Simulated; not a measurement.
**Li3Sb (Fm-3m): from strained cells to moduli**

```
Li Sb
1.0
     0.00000    3.27230    3.27230
     3.27230    0.00000    3.27230
     3.27230    3.27230    0.00000
Li Sb
3 1
Direct
  0.25000 0.25000 0.25000
  0.75000 0.75000 0.75000
  0.50000 0.50000 0.50000
  0.00000 0.00000 0.00000
```

The conventional cell has a = 6.545 Å, b = 6.545 Å, c = 6.545 Å, α = 90.00°, β = 90.00°, γ = 90.00°. Li (atom 1) is surrounded by 4 Li at 2.83 Å and 4 Sb at 2.83 Å. Around Li (atom 3) lie 8 Li at 2.83 Å. Sb (atom 4) is surrounded by 8 Li at 2.83 Å.

Unless marked otherwise, the numbers come from r²SCAN, all-electron LAPW, scalar-relativistic. k mesh 6×6×6, fixed occupations, basis error target 1 meV/atom. The cell was relaxed by PAW under this functional.

The cell is cubic and carries a residual pressure of 0.02 GPa at this level. Each strain component that symmetry leaves independent is applied at ±0.003, the ions relax wherever a strain frees them, and the stress (tension positive, GPa) is read. Shears are engineering strains, γ = 2ε.

```json
{"strain": "xx", "size": "-0.003", "σxx": "-0.1645", "σyy": "-0.0954", "σzz": "-0.0954", "σyz": "0.0000", "σxz": "0.0000", "σxy": "0.0000"}
{"strain": "xx", "size": "+0.003", "σxx": "0.1288", "σyy": "0.0613", "σzz": "0.0613", "σyz": "0.0000", "σxz": "0.0000", "σxy": "0.0000"}
{"strain": "yz", "size": "-0.003", "σxx": "-0.0168", "σyy": "-0.0169", "σzz": "-0.0169", "σyz": "-0.1520", "σxz": "0.0000", "σxy": "0.0000"}
{"strain": "yz", "size": "+0.003", "σxx": "-0.0168", "σyy": "-0.0169", "σzz": "-0.0169", "σyz": "0.1520", "σxz": "0.0000", "σxy": "0.0000"}
```

A central difference gives one constant, for example C11 ≈ (0.1288 − (-0.1645))/(0.006) = 48.9 GPa; the program then imposes the crystal's symmetry on the whole matrix.

Problem. What are the independent elastic constants?

Solution. C11 = 48.9, C12 = 26.1, C44 = 50.7 GPa.

Problem. Do they meet the Born conditions?

Solution. C11 − C12 = 22.8, C11 + 2C12 = 101.1 and C44 = 50.7 GPa must all be positive, so the crystal is elastically stable; that says nothing yet of its phonons.

Problem. What moduli does a random aggregate of grains have?

Solution. B = (C11 + 2C12)/3 = 33.7 GPa. G_V = (C11 − C12 + 3C44)/5 = 35.0 and G_R = 5(C11 − C12)C44/(4C44 + 3(C11 − C12)) = 21.3, so G_H = 28.1 GPa. Then E = 9BG/(3B + G) = 66.0 GPa, ν = (3B − 2G)/(6B + 2G) = 0.174 and B/G = 1.20, on the brittle side of Pugh's 1.75 (a rule of thumb, made for metals; it doesn't predict ductility here).

Problem. With the density of 3.378 g/cm³, how fast does sound travel, and what Debye temperature follows?

Solution. 

```json
{"direction": "[100]", "slow (m/s)": "3804", "middle (m/s)": "3873", "fast (m/s)": "3873"}
{"direction": "[110]", "slow (m/s)": "1835", "middle (m/s)": "3873", "fast (m/s)": "5109"}
{"direction": "[111]", "slow (m/s)": "2692", "middle (m/s)": "2692", "fast (m/s)": "5475"}
```

The mean of v⁻³ over directions and branches gives v_m = 3014 m/s and θ_D = (ħ/k_B) v_m (6π²n)^(1/3) = 346 K, n being atoms per volume. Young's modulus spans 31 to 101 GPa over directions, and the universal anisotropy index is 3.21.

Problem. How far do the constants move if PAW replaces LAPW in the same cell?

Solution. 

```csv
constant,LAPW (GPa),PAW (GPa),difference
C11,48.9,48.7,-0.2
C12,26.1,26.1,0.0
C44,50.7,50.6,-0.1
```

Keep in mind: the frozen-core PAW files of the compared runs were fitted under PBE, their cores solved anew for this functional.

Time and hardware: of two timed runs behind this (r2SCAN elastic-constant; inputs of 4 atoms), the shorter took 61 s of wall time and the longer 90 s, on 2 threads of Arm Neoverse N1. Launch command: `dft run input.yaml --threads 2 --pin off --max-ram 5120MiB --backend cpu --events-out ev --progress --plain --runs-dir out`. The hosts were shared, and the program was a development build.
